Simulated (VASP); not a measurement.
# CuCl2 (P4/mmm) in VASP: settings compared

The runs below take CuCl2 through single point, relaxation of cell and atoms, with PBE, PBEsol.

Everything below comes from runs of VASP 6.6.1. Logs are shortened: lines on timing, memory, paths and dates and some standing lists are left out, and cuts for length are marked.

**1. The crystal as given**

The structure is tetragonal, space group P4/mmm (No. 123). The conventional cell has a = 4.521 Å, b = 4.521 Å, c = 4.318 Å, α = 90.00°, β = 90.00°, γ = 90.00°. Around Cu (site symmetry 4/mmm) lie 4 Cl at 2.26 Å. Cl (site symmetry mmm) has 2 Cu at 2.26 Å as nearest neighbours.

Measurements of this composition are mostly on another form, of space group No. 12.

**2. Single point, PBE**

The input, INCAR:

```
SYSTEM = CuCl2
ALGO     = Normal         ! electronic algorithm
EDIFF    = 1E-7           ! SCF threshold, eV
ENCUT    = 450            ! plane-wave cutoff, eV
GGA      = PE             ! functional
ISIF     = 2              ! what is computed and relaxed
ISMEAR   = 0              ! smearing method
LASPH    = .TRUE.         ! aspherical terms in the spheres
LCHARG   = .FALSE.        ! write CHGCAR
LREAL    = .FALSE.        ! projectors in reciprocal space
LWAVE    = .FALSE.        ! write WAVECAR
NELM     = 100            ! most SCF steps
PREC     = Accurate       ! precision mode
SIGMA    = 0.02           ! smearing width, eV
```

The input, KPOINTS:

```
k-points
0
G
  3 3 3
  0 0 0
```

The input, POSCAR:

```
CuCl2
1.0
    4.5206480000      0.0000000000      0.0000000000
    0.0000000000      4.5206480000      0.0000000000
    0.0000000000      0.0000000000      4.3177120000
Cu Cl
1 2
Direct
    0.0000000000      0.0000000000      0.0000000000
    0.0000000000      0.5000000000      0.0000000000
    0.5000000000      0.0000000000      0.0000000000
```

Potentials or basis: VASP PAW PBE potentials, release 64 (Cu_GW, Cl_GW).

Launch:

```
$ cat potpaw_PBE.64/Cu_GW/POTCAR potpaw_PBE.64/Cl_GW/POTCAR > POTCAR
$ mpirun -np 1 vasp_std > vasp.out
```

OUTCAR:

```text
SYSTEM = CuCl2
   EDIFF = 1E-7
   ENCUT = 450
   GGA = PE
   ISIF = 2
   ISMEAR = 0
   LASPH = .TRUE.
   LREAL = .FALSE.
   NELM = 100
   PREC = Accurate

 ion  position               nearest neighbor table
   1  0.000  0.000  0.000-   2 2.26   3 2.26   2 2.26   3 2.26
   2  0.000  0.500  0.000-   1 2.26   1 2.26
   3  0.500  0.000  0.000-   1 2.26   1 2.26

  LATTYP: Found a simple tetragonal cell.
 ALAT       =     4.5206480000
 C/A-ratio  =     0.9551090906

  Lattice vectors:

 A1 = (   4.5206480000,   0.0000000000,   0.0000000000)
 A2 = (   0.0000000000,   4.5206480000,   0.0000000000)
 A3 = (   0.0000000000,   0.0000000000,   4.3177120000)

Analysis of symmetry for initial positions (statically):
=====================================================================
 Subroutine PRICEL returns:
 Original cell was already a primitive cell.

 Routine SETGRP: Setting up the symmetry group for a
 simple tetragonal supercell.

 Subroutine GETGRP returns: Found 16 space group operations
 (whereof 16 operations were pure point group operations)
 out of a pool of 16 trial point group operations.

The static configuration has the point symmetry D_4h.

Analysis of symmetry for dynamics (positions and initial velocities):
=====================================================================
 Subroutine PRICEL returns:
 Original cell was already a primitive cell.

 Routine SETGRP: Setting up the symmetry group for a
 simple tetragonal supercell.

 Subroutine GETGRP returns: Found 16 space group operations
 (whereof 16 operations were pure point group operations)
 out of a pool of 16 trial point group operations.

The dynamic configuration has the point symmetry D_4h.

 Subroutine INISYM returns: Found 16 space group operations
 (whereof 16 operations are pure point group operations),
 and found     1 'primitive' translations

----------------------------------------------------------------------------------------

                                     Primitive cell

  volume of cell :      88.2379

  direct lattice vectors                    reciprocal lattice vectors
     4.520648000  0.000000000  0.000000000     0.221207225  0.000000000  0.000000000
     0.000000000  4.520648000  0.000000000     0.000000000  0.221207225  0.000000000
     0.000000000  0.000000000  4.317712000     0.000000000  0.000000000  0.231604146

[... 66 lines left out ...]
   EDIFF  = 0.1E-06   stopping-criterion for ELM
   LREAL  =      F    real-space projection
   EDIFFG = 0.1E-05   stopping-criterion for IOM
   NSW    =      0    number of steps for IOM
   IBRION =     -1    ionic relax: 0-MD 1-quasi-New 2-CG
   NFREE  =      0    steps in history (QN), initial steepest desc. (CG)
   ISIF   =      2    stress and relaxation
   ISYM   =      2    0-nonsym 1-usesym 2-fastsym
   POTIM  = 0.5000    time-step for ionic-motion
   TEBEG  =    0.0;   TEEND  =   0.0 temperature during run
   PSTRESS=    0.0 pullay stress
   NELECT =      25.0000    total number of electrons
   NUPDOWN=      -1.0000    fix difference up-down
   EMIN   =  10.00;   EMAX   =-10.00  energy-range for DOS
   EFERMI =   0.00;   METHOD = LEGACY
   ISMEAR =     0;   SIGMA  =   0.02  broadening in eV -4-tet -1-fermi 0-gaus
   EFERMI_NEDOS =   21; number of points for ismear=-14 and -15
   IALGO  =     38    algorithm
   IMIX   =      4    mixing-type and parameters
     AMIX     =   0.40;   BMIX     =  1.00
     AMIX_MAG =   1.60;   BMIX_MAG =  1.00
  volume/ion in A,a.u.               =      29.41       198.49
  Fermi-wavevector in a.u.,A,eV,Ry     =   1.075234  2.031898 15.730090  1.156129
  Thomas-Fermi vector in A             =   2.211085
   LORBIT       =      0    0 simple, 1 ext, 2 COOP (PROOUT), +10 PAW based schemes
   GGA     = PE    functional components
   LHFCALC =     F    Hartree Fock is set to
   AEXX    =    0.0000 exact exchange contribution
   IVDW    =     0    specifies the selected vdW correction
   LEPSILON=     F    determine dielectric tensor
   LRPA    =     F    only Hartree local field effects (RPA)
 non-spin polarized calculation
 Gauss-broadening in eV      SIGMA  =   0.02
  energy-cutoff  :      450.00
  volume of cell :       88.24
 maximum number of plane-waves:      1925
 NGX is ok and might be reduce to    32
   NGX = 15   NGY = 15   NGZ = 15

 number of electron      25.0000009 magnetization

 Free energy of the ion-electron system (eV)
  ---------------------------------------------------
  ext. energy  EPLUGINS =         0.00000000
  ---------------------------------------------------
  free energy    TOTEN  =        -8.47306272 eV

  energy without entropy =       -8.47076199  energy(sigma->0) =       -8.47191235

 E-fermi :  -1.6265     XC(G=0):  -7.4087

 val. band max:       -1.6391676004   @ k =   0.3333   0.3333   0.3333
 cond. band min:      -0.4054660572   @ k =   0.3333   0.3333   0.0000
 fundamental gap:      1.2337015432
 Fermi energy:        -1.6264776451

 k-point     1 :       0.0000    0.0000    0.0000
  band No.  band energies     occupation
      1     -15.9848      2.00000
      2     -14.8615      2.00000
      3      -5.1831      2.00000
      4      -5.1831      2.00000
      5      -3.4523      2.00000
      6      -3.3299      2.00000
[... 91 lines left out ...]
      3      -6.7807      2.00000
      4      -5.5625      2.00000
      5      -4.8049      2.00000
      6      -3.9346      2.00000
[... 8 lines left out ...]
     15       5.5450      0.00000
     16       6.9018      0.00000

------------------------ aborting loop because EDIFF is reached ----------------------------------------

  FORCE on cell =-STRESS in cart. coord.  units (eV):
  Direction    XX          YY          ZZ          XY          YZ          ZX
  --------------------------------------------------------------------------------------
  -------------------------------------------------------------------------------------
  Total       -0.2046725     -0.2046725      0.0804535      0.0000000     -0.0000000      0.0000000
  in kB       -3.7163372     -3.7163372      1.4608332      0.0000000     -0.0000000      0.0000000
  external PRESSURE =      -1.9906137 kB  Pullay stress =       0.0000000 kB

 VOLUME and BASIS-vectors are now :
 -----------------------------------------------------------------------------
  energy-cutoff  :      450.00
  volume of cell :       88.24
      direct lattice vectors                 reciprocal lattice vectors
     4.520648000  0.000000000  0.000000000     0.221207225  0.000000000  0.000000000
     0.000000000  4.520648000  0.000000000     0.000000000  0.221207225  0.000000000
     0.000000000  0.000000000  4.317712000     0.000000000  0.000000000  0.231604146

 POSITION                                       TOTAL-FORCE (eV/Angst)
 -----------------------------------------------------------------------------------
      0.00000      0.00000      0.00000         0.000000      0.000000      0.000000
      0.00000      2.26032      0.00000         0.000000      0.000000      0.000000
      2.26032      0.00000      0.00000         0.000000      0.000000      0.000000
 -----------------------------------------------------------------------------------
    total drift:                                0.000000      0.000000     -0.000000

  FREE ENERGIE OF THE ION-ELECTRON SYSTEM (eV)
  ---------------------------------------------------
  free  energy   TOTEN  =        -8.4730627179 eV

  energy  without entropy=       -8.4707619861  energy(sigma->0) =       -8.47191235
```

Run time: 7.1 s. Hardware: 1 thread of AMD EPYC 9R45 (Zen 5), shared host; peak memory 0.15 GiB.

What came out:

```
Free energy            : -8.4731 eV
Pressure               : -0.2 GPa
Band gap on the k mesh : none (metal or under the smearing width)
```

Levels at points of the mesh, in eV from the Fermi level:
```csv
k point,band 10,band 11,band 12,band 13,band 14,band 15,band 16
"(0.00, 0.00, 0.00)",-1.22,-0.55,-0.41,-0.41,3.03,6.65,9.74
```

Caveat: the k mesh is coarse (spacing up to 0.49 Å⁻¹), so the values aren't converged; this functional lacks dispersion, which binds the layers, so the pressure and a relaxed spacing across them are unreliable; an odd number of electrons without spin polarisation forces a metal; a magnetic or distorted state may lie lower; the run has no spin polarisation; semilocal functionals often make such compounds metallic where correlation or magnetic order opens a gap, which also shifts bond lengths. With open d or f shells a metallic result of PBE can be an artefact of self-interaction; +U or a hybrid may open a gap.

**3. Relaxation of cell and atoms, PBEsol**

The input, INCAR:

```
ALGO = Normal
EDIFF = 1E-6
EDIFFG = -0.01
ENCUT = 600
GGA = PS
IBRION = 2
ISIF = 3
ISMEAR = -1
LASPH = True
LCHARG = False
LREAL = False
LWAVE = False
NELM = 100
NSW = 60
PREC = Accurate
SIGMA = 0.05
```

The input, KPOINTS:

```
k-points
0
Gamma
  6 6 6
```

POSCAR is that of step 2.

Potentials or basis: VASP PAW PBE potentials, release 64 (Cu, Cl).

Launch:

```
$ cat potpaw_PBE.64/Cu/POTCAR potpaw_PBE.64/Cl/POTCAR > POTCAR
$ mpirun -np 1 vasp_std > vasp.out
```

Run time: 73 s. Hardware: 1 thread of Intel Xeon 6975P-C (Granite Rapids), shared host; peak memory 0.24 GiB.

Results (log left out):

```yaml
Free_energy: -9.0873 eV
Relaxed_volume: 28.58 Å³/atom
Relaxed_cell: a = 4.453 Å, b = 4.453 Å, c = 4.324 Å, α = 90.00°, β = 90.00°, γ = 90.00°
Space_group_after_relaxing_to_0.05_Å: P4/mmm (No. 123)
Energy_gained_by_relaxing: 6.5 meV/atom
Ionic_steps: 3
Pressure_after_relaxing: 0.0 GPa
Band_gap_on_the_k_mesh: none (metal or under the smearing width)
```

The path:
```csv
step,energy change (eV),largest force (eV/Å),pressure (GPa),volume (Å³)
1,0.0000,0.0000,-1.38,88.24
2,-0.0173,0.0000,0.54,85.04
3,-0.0195,0.0000,0.03,85.75
```

Final structure:
```yaml
crystal:
  lattice:
    - [4.45306, 0.00000, 0.00000]
    - [0.00000, 4.45306, 0.00000]
    - [0.00000, 0.00000, 4.32430]
  atoms:
    - { symbol: Cu, position: [0.00000, 0.00000, 0.00000] }
    - { symbol: Cl, position: [0.00000, 0.50000, 0.00000] }
    - { symbol: Cl, position: [0.50000, 0.00000, 0.00000] }
```

Levels at points of the mesh, in eV from the Fermi level:
```tsv
k point	band 9	band 10	band 11	band 12	band 13	band 14	band 15	band 16
(0.00, 0.00, 0.00)	-1.83	-1.68	-0.94	-0.77	-0.77	2.76	6.18	9.32
(0.50, 0.00, 0.00)	-1.70	-1.63	-0.86	-0.58	-0.39	6.07	7.60	8.22
(0.50, 0.50, 0.00)	-1.05	-0.37	-0.37	0.19	1.93	6.50	7.90	7.94
(0.00, 0.00, 0.50)	-1.85	-1.56	-1.26	-0.74	-0.74	3.55	6.81	8.76
(0.50, 0.00, 0.50)	-1.78	-1.63	-0.69	-0.60	-0.55	5.59	7.51	8.53
(0.50, 0.50, 0.50)	-1.02	-0.57	-0.57	0.21	1.94	4.10	7.54	8.81
```

Caveat: the PAW data sets were made with another functional, which shifts forces and pressure a little; this functional lacks dispersion, which binds the layers, so the pressure and a relaxed spacing across them are unreliable; an odd number of electrons without spin polarisation forces a metal; a magnetic or distorted state may lie lower; the run has no spin polarisation; semilocal functionals often make such compounds metallic where correlation or magnetic order opens a gap, which also shifts bond lengths. With open d or f shells a metallic result of PBEsol can be an artefact of self-interaction; +U or a hybrid may open a gap.

**4. The reference run**

An earlier run on the cell as given: functional PBEsol; potentials or basis VASP PAW PBE potentials, release 64 (Cu, Cl); cutoff 520 eV; k mesh 6 × 6 × 6; occupations fermi-dirac, width 0.05 eV; no spin polarisation.

* Pressure: -1.6 GPa
* Band gap on the k mesh: none (metal or under the smearing width)

**5. The runs side by side**

```tsv
task	level	potentials or basis	cell	k mesh	cutoff (eV)	smearing	ladder	mesh quality	gap on the mesh (eV)	pressure (GPa)
single point	PBE	VASP PAW PBE potentials, release 64 (Cu_GW, Cl_GW)	as given	3 × 3 × 3	450	gaussian 0.02 eV	-	coarse	none	-0.2
relaxation of cell and atoms	PBEsol	VASP PAW PBE potentials, release 64 (Cu, Cl)	relaxed	6 × 6 × 6	600	fermi-dirac 0.05 eV	gaps	not flagged	none	0.0
single point	PBEsol	VASP PAW PBE potentials, release 64 (Cu, Cl)	as given	6 × 6 × 6	520	fermi-dirac 0.05 eV	free	not flagged	none	-1.6
```

Alike in all rows: no spin polarisation.

Caveats: some runs use coarse meshes; this functional lacks dispersion, which binds the layers, so the pressure and a relaxed spacing across them are unreliable; an odd number of electrons without spin polarisation forces a metal; a magnetic or distorted state may lie lower; the run has no spin polarisation; semilocal functionals often make such compounds metallic where correlation or magnetic order opens a gap, which also shifts bond lengths; the PAW data sets were made with another functional, which shifts forces and pressure a little (some runs).

Absolute energies hang on the potentials; compare differences alone.
